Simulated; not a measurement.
A (010) slab of CaSi (Cmcm (No. 63)), 12 planes, outer planes Ca (top) and Ca (bottom), with 12 atoms (Ca6Si6) in a surface cell of A = 17.674 Å², as cut from the bulk:

```yaml
crystal:
  lattice:
    - [3.89618, 0.00000, 0.00000]
    - [0.00000, 4.53618, 0.00000]
    - [0.00000, 0.00000, 28.75625]
  atoms:
    - { symbol: Ca, position: [0.75000, 0.00000, 0.26081] }
    - { symbol: Si, position: [0.25000, 0.50000, 0.28707] }
    - { symbol: Si, position: [0.75000, 0.50000, 0.33879] }
    - { symbol: Ca, position: [0.25000, 0.00000, 0.36504] }
    - { symbol: Ca, position: [0.75000, 0.50000, 0.44789] }
    - { symbol: Si, position: [0.25000, 0.00000, 0.47414] }
    - { symbol: Si, position: [0.75000, 0.00000, 0.52586] }
    - { symbol: Ca, position: [0.25000, 0.50000, 0.55211] }
    - { symbol: Ca, position: [0.75000, 0.00000, 0.63496] }
    - { symbol: Si, position: [0.25000, 0.50000, 0.66121] }
    - { symbol: Si, position: [0.75000, 0.50000, 0.71293] }
    - { symbol: Ca, position: [0.25000, 0.00000, 0.73919] }
```

Computed with DFT PBE, scalar-relativistic, plane waves, PAW. Settings: cutoff 420 eV, Γ-centred mesh 9×8×1 on the computed 12-atom cell, Gaussian smearing of 0.10 eV; no spin polarisation.

Against the same 12 atoms in the bulk, the slab as cut lies 1.134 eV higher and the relaxed slab 1.106 eV higher.

Q: Work out the surface energy before and after relaxation.

A: The slab has two faces, so γ = (E_slab − N·E_bulk)/(2A), the mean of both. As cut: 1.134/(2 × 17.674) = 0.0321 eV/Å², and 1 eV/Å² = 16.02 J/m², so γ = 0.51 J/m². Relaxed: 1.106/(2 × 17.674) = 0.0313 eV/Å² = 0.50 J/m². Relaxation recovers 2 % of the cost of cutting.

Q: What is the ideal work of this cut, per area?

A: Griffith's ideal work is 2γ: 1.03 J/m² if the new faces stay rigid, 1.00 J/m² if they relax. Other cuts parallel to this plane can cost less. One thickness was run, 12 planes, so γ can still shift with it.

Wall time of the runs, where recorded: PBE single point (2 runs, 4 to 12 atoms), 14 to 72 s each on one thread (processor not recorded); PBE cell relaxation (4 atoms), 59 s on 2 threads of Arm Neoverse V1; PBE relaxation (12 atoms), 4.3 min on one thread (processor not recorded). The times give a sense of scale, and aren't a controlled comparison. Some hosts were shared, so the times are rough. The program was a development build.
